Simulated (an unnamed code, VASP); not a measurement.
# GeSb2Te4 in two plane-wave programs, part 2 of 2

Aim: how closely do two programs agree when they are given the same cell, functional and k mesh? The cell is taken from a series of runs on this material, whose earlier steps may have relaxed, scaled, displaced or heated it; both programs get it as it stands.

VASP 6.6.1 and the unnamed code.

So far. Step 2 (VASP: single point, PBE, pair 1): The run ends at a pressure of 1.76 GPa, with forces up to 0.029 eV/Å.

### Step 6. VASP: single point, PBE, pair 2

Level of this step: PBE; plane waves and PAW (Ge_d, Sb, Te) (VASP).

The same cell, functional, mesh and smearing now go to VASP, with its own data sets.

INCAR

```
SYSTEM = GeSb2Te4
PREC = Accurate
ENCUT = 500
EDIFF = 1E-06
NELM = 120
ISMEAR = -1
SIGMA = 0.02
LREAL = .FALSE.
ALGO = Normal
GGA = PE
NBANDS = 31
LORBIT = 11
LWAVE = .FALSE.
LCHARG = .FALSE.
ISIF = 2
LASPH = .TRUE.
GGA_COMPAT = .FALSE.
EFERMI = MIDGAP
KPAR = 2
```

POSCAR

```
GeSb2Te4
1.0
    2.1547300807      1.2440339921     13.8970814052
   -2.1547300807      1.2440339921     13.8970814052
    0.0000000000     -2.4880679842     13.8970814052
Ge Sb Te
1 2 4
Direct
    0.5706578119      0.5706578119      0.5706578119
    0.4267295245      0.4267295245      0.4267295245
    0.9974625179      0.9974625179      0.9974625179
    0.8703990203      0.8703990203      0.8703990203
    0.1342473460      0.1342473460      0.1342473460
    0.7112635211      0.7112635211      0.7112635211
    0.2892392584      0.2892392584      0.2892392584
```

KPOINTS

```
Automatic mesh
0
Gamma
6 6 6
0 0 0
```

The projector-augmented-wave data sets are Ge_d, Sb and Te (PBE family, release 64).

Launch:

```sh
> mpirun -np 2 vasp_std
```

Numbers of over 12 decimals in the logs are rounded to 6 here.

Output:

```text
[... set-up lines as in an earlier step ...]
 entering main loop
       N       E                     dE             d eps       ncg     rms          rms(c)
DAV:   1     0.351433649524E+03    0.35143E+03   -0.18119E+04  2351   0.172E+03
DAV:   2     0.233056025137E+02   -0.32813E+03   -0.31304E+03  2254   0.411E+02
DAV:   3    -0.238163890481E+02   -0.47122E+02   -0.44712E+02  2466   0.119E+02
DAV:   4    -0.262392092880E+02   -0.24228E+01   -0.23980E+01  2359   0.314E+01
[...]
DAV:  12    -0.261309310088E+02   -0.29933E-04   -0.97555E-05  2568   0.537E-02    0.259E-02
DAV:  13    -0.261309351224E+02   -0.41136E-05   -0.22609E-05  2465   0.238E-02    0.133E-02
DAV:  14    -0.261309358806E+02   -0.75826E-06   -0.44635E-06  2309   0.103E-02
   1 F= -.26130936E+02 E0= -.26130934E+02  d E =-.344941E-05
```

OUTCAR, selected parts (step 6):

```text
  Total        0.0015720      0.0015720      0.4488669      0.0000000      0.0000000     -0.0000000
  in kB        0.0112684      0.0112684      3.2175716      0.0000000      0.0000000     -0.0000000
  external PRESSURE =       1.0800361 kB  Pullay stress =       0.0000000 kB

 POSITION                                       TOTAL-FORCE (eV/Angst)
 -----------------------------------------------------------------------------------
      0.00000      0.00000     23.79143         0.000000     -0.000000      0.022125
      0.00000      0.00000     17.79088         0.000000     -0.000000     -0.026126
      0.00000      0.00000     41.58545         0.000000      0.000000      0.014220
      0.00000      0.00000     36.28802         0.000000      0.000000     -0.013064
      0.00000      0.00000      5.59694         0.000000      0.000000      0.018411
      0.00000      0.00000     29.65346         0.000000      0.000000      0.002199
      0.00000      0.00000     12.05874         0.000000      0.000000     -0.017765
 -----------------------------------------------------------------------------------
    total drift:                                0.000000     -0.000000      0.000329

  FREE ENERGIE OF THE ION-ELECTRON SYSTEM (eV)
  ---------------------------------------------------
  free  energy   TOTEN  =       -26.1309358806 eV

  energy  without entropy=      -26.1309324312  energy(sigma->0) =      -26.13093416

[... 1 part as in an earlier step ...]

[... 2 further parts left out ...]
[key lines of the parts left out:]
E-fermi :   6.1005
```

The run ends at a pressure of 0.11 GPa, with forces up to 0.026 eV/Å.

### Step 7. Side by side

What differs besides the data sets and the points named for the pairs above, as far as they apply: the data sets hold 108 valence electrons in the unnamed code (on its PAW soft_1 files) and 48 in VASP. Total energies have different zeros and are not compared.

The two programs side by side:

| quantity | unnamed code | VASP | difference |
| --- | --- | --- | --- |
| pressure (GPa) | 0.14 | 0.11 | +0.03 |
| gap on the k mesh (eV) | 0.353 | 0.343 | +0.010 |

The largest component of a force difference here is 26 meV/Å. A gap on the mesh is an upper bound, since the band edges may lie between its points.

### Step 8. VASP: single point, PBE, pair 3

With cell and atoms fixed, the geometry can't cause a difference; cores, projectors, grids and the points listed under the comparison can. The cell compared in this pair holds 232.45 Å³, against 223.51 Å³ for the pair before.

INCAR is that of step 6.

POSCAR

```
GeSb2Te4
1.0
    2.1547300807      1.2440339921     14.4529646614
   -2.1547300807      1.2440339921     14.4529646614
    0.0000000000     -2.4880679842     14.4529646614
Ge Sb Te
1 2 4
Direct
    0.5728522111      0.5728522111      0.5728522111
    0.4239922552      0.4239922552      0.4239922552
    0.9977630096      0.9977630096      0.9977630096
    0.8739014353      0.8739014353      0.8739014353
    0.1300712016      0.1300712016      0.1300712016
    0.7103508074      0.7103508074      0.7103508074
    0.2910680799      0.2910680799      0.2910680799
```

KPOINTS is that of step 6.

Launch:

```sh
> mpirun -np 2 vasp_std
```

Output:

```text
[... set-up lines as in an earlier step ...]
 entering main loop
       N       E                     dE             d eps       ncg     rms          rms(c)
DAV:   1     0.348282969527E+03    0.34828E+03   -0.17936E+04  2282   0.168E+03
DAV:   2     0.206028760926E+02   -0.32768E+03   -0.31334E+03  2280   0.394E+02
DAV:   3    -0.240107055884E+02   -0.44614E+02   -0.42605E+02  2491   0.117E+02
DAV:   4    -0.262686988070E+02   -0.22580E+01   -0.22333E+01  2410   0.306E+01
[...]
DAV:  13    -0.261259653109E+02   -0.57656E-05   -0.31956E-05  2393   0.305E-02    0.105E-02
DAV:  14    -0.261259665224E+02   -0.12116E-05   -0.71423E-06  2281   0.122E-02    0.974E-03
DAV:  15    -0.261259670252E+02   -0.50278E-06   -0.14275E-06  1437   0.598E-03
   1 F= -.26125967E+02 E0= -.26125963E+02  d E =-.725932E-05
```

OUTCAR, selected parts (step 8):

```text
  Total       -0.7469545     -0.7469545     -0.4535960      0.0000000      0.0000000      0.0000000
  in kB       -5.1483900     -5.1483900     -3.1264142      0.0000000      0.0000000      0.0000000
  external PRESSURE =      -4.4743981 kB  Pullay stress =       0.0000000 kB

 POSITION                                       TOTAL-FORCE (eV/Angst)
 -----------------------------------------------------------------------------------
      0.00000      0.00000     24.83824         0.000000      0.000000      0.014833
      0.00000      0.00000     18.38384         0.000000     -0.000000     -0.025959
      0.00000      0.00000     43.26190         0.000000      0.000000      0.018407
      0.00000      0.00000     37.89140         0.000000     -0.000000     -0.010511
      0.00000      0.00000      5.63974         0.000000      0.000000      0.018056
      0.00000      0.00000     30.80003         0.000000     -0.000000     -0.003679
      0.00000      0.00000     12.62039         0.000000     -0.000000     -0.011147
 -----------------------------------------------------------------------------------
    total drift:                               -0.000000     -0.000000      0.001090

  FREE ENERGIE OF THE ION-ELECTRON SYSTEM (eV)
  ---------------------------------------------------
  free  energy   TOTEN  =       -26.1259670252 eV

  energy  without entropy=      -26.1259597659  energy(sigma->0) =      -26.12596340

[... 1 part as in an earlier step ...]

[... 2 further parts left out ...]
[key lines of the parts left out:]
E-fermi :   5.6064
```

The run ends at a pressure of -0.45 GPa, with forces up to 0.026 eV/Å.

### Step 9. The unnamed code: single point, PBE, pair 3

The same cell, functional, mesh and smearing now go to the unnamed code, which takes its cutoff from its data sets.

The cell is taken from a series of runs on this material, whose earlier steps may have relaxed, scaled, displaced or heated it; both programs get it as it stands.

input.yaml

```yaml
crystal:
  lattice:
    - [2.1547300807, 1.2440339921, 14.4529646614]
    - [-2.1547300807, 1.2440339921, 14.4529646614]
    - [0.0, -2.4880679842, 14.4529646614]
  atoms:
    - { symbol: Ge, position: [0.5728522111, 0.5728522111, 0.5728522111] }
    - { symbol: Sb, position: [0.4239922552, 0.4239922552, 0.4239922552] }
    - { symbol: Sb, position: [0.9977630096, 0.9977630096, 0.9977630096] }
    - { symbol: Te, position: [0.8739014353, 0.8739014353, 0.8739014353] }
    - { symbol: Te, position: [0.1300712016, 0.1300712016, 0.1300712016] }
    - { symbol: Te, position: [0.7103508074, 0.7103508074, 0.7103508074] }
    - { symbol: Te, position: [0.2910680799, 0.2910680799, 0.2910680799] }
kpoints:
  mp_grid: { grid: [6, 6, 6] }
  band_path:
    path:
      - [0.0, 0.0, 0.0]
      - [0.5, 0.5, 0.5]
      - [0.82799106, 0.17200894, 0.5]
      - [0.5, -0.17200894, 0.17200894]
      - [0.5, 0.0, 0.0]
      - [0.33600447, -0.33600447, 0.0]
      - [0.66399553, 0.0, 0.33600447]
      - [0.5, 0.0, 0.5]
      - [0.1, 0.0, 0.0]
      - [0.532799106, 0.467200894, 0.5]
      - [0.033600447, -0.033600447, 0.0]
    npoints: 1
hamiltonian:
  xc: pbe
  pseudopotentials: { kind: paw, paw: { folder: soft_1 } }
scf:
  occupations: { method: fermi_dirac, width: 0.02 }
  n_extra_bands: 6
output:
  eigenvalues: true
  forces: true
  stress: true
```

Launch:

```sh
> dft run input.yaml --threads 3 --pin off --max-ram 92160MiB --backend cuda --events-out ev --progress --plain --runs-dir out --devices 1 --max-vram 13GiB
```

Output:

```text
[...]
GPUs: using 1 of 1 available (devices: 1).
[...]
GPU FFT provider: cuFFT
GPU libraries: cuBLAS 13.8.2, cuFFT 12.4.0, cuSOLVER 12.3.4
Crystal: 7 atoms, lattice volume = 232.452 Å³
Basis set: ecut = 420 eV, 4543 PW (Γ), FFT grids on a1−a3, a2−a3, a3, exchange–correlation on 60×60×200 points (8 copies of the dense FFT grid, shifted against one another)
[...]
k-point 0: bands = [... 50 lower, 7.0541, 7.0541, 7.3339, 8.1051, 8.5662, 8.7857, 8.7857, 9.6745, ... 2 higher]
  k-point 1: bands = [... 50 lower, 6.9924, 7.1596, 7.6384, 8.1179, 8.8975, 9.0791, 9.3464, 10.0364, ... 2 higher]
  k-point 2: bands = [... 50 lower, 6.3274, 6.9300, 7.0241, 7.4810, 9.1121, 9.4088, 9.8473, 10.1510, ... 2 higher]
  k-point 31: bands = [... 50 lower, 7.0970, 7.1124, 7.1124, 8.1719, 8.5429, 8.7391, 8.7391, 9.7125, ... 2 higher]
[key lines of the parts left out:]
SCF converged after 11 iterations
Free energy (F): -45185.113307 eV
Fermi energy:    8.387349 eV
P = ⅓ Tr σ = -0.4222 GPa (-4.222 kbar)
```

Wall time 12 s (1 × NVIDIA H100 80GB HBM3 (shared by up to 6 runs) with 3 threads of AMD EPYC 7R13 (Zen 3), shared host); peak memory 0.98 GiB.

### Step 10. Comparison

What differs besides the data sets and the points named for the pairs above, as far as they apply: the data sets hold 108 valence electrons in the unnamed code (on its PAW soft_1 files) and 48 in VASP. Total energies have different zeros and are not compared.

Compared:

| quantity | unnamed code | VASP | difference |
| --- | --- | --- | --- |
| pressure (GPa) | -0.42 | -0.45 | +0.03 |
| gap on the k mesh (eV) | 0.323 | 0.310 | +0.012 |

The largest component of a force difference here is 27 meV/Å. A gap on the mesh is an upper bound, since the band edges may lie between its points.

### Step 11. Summary of results

```
difference in gap on the k mesh (single point, PBE, pair 1) : 0.0037 eV
r.m.s. force difference (single point, PBE, pair 1)         : 9.9 meV/Å
difference in gap on the k mesh (single point, PBE, pair 2) : 0.010 eV
r.m.s. force difference (single point, PBE, pair 2)         : 8.9 meV/Å
difference in gap on the k mesh (single point, PBE, pair 3) : 0.012 eV
r.m.s. force difference (single point, PBE, pair 3)         : 8.9 meV/Å
```

**Reading.** The r.m.s. force difference is 9.9 meV/Å (single point, PBE, pair 1), within the 12 meV/Å picked in this series as the mark of a large difference. The data sets hold unlike numbers of valence electrons (108 in the unnamed code and 48 in VASP), so part of the differences may come from the potentials. VASP runs on this material, other cells and data sets included, that failed, so that no pair exists: relaxation of the atoms, PBE (timeout). 2 further pairs of this series are not shown here. How closely two codes agree says nothing of how well the functional describes the real material.

[Lines on the potential files, build, host, timing and source positions are cut from VASP's logs without a mark.]

[Logs are printed without paths, hosts, clocks, repeated set-up lines and the standing remarks that a program may print on its own settings, such as how far it seeks lower states.]

[Hosts, paths, dates, database ids (printed as entryN), source tags and the programs' standing remarks are cut or masked in the printed files.]

[VASP runs that did not converge can be left out without a line of their own.]
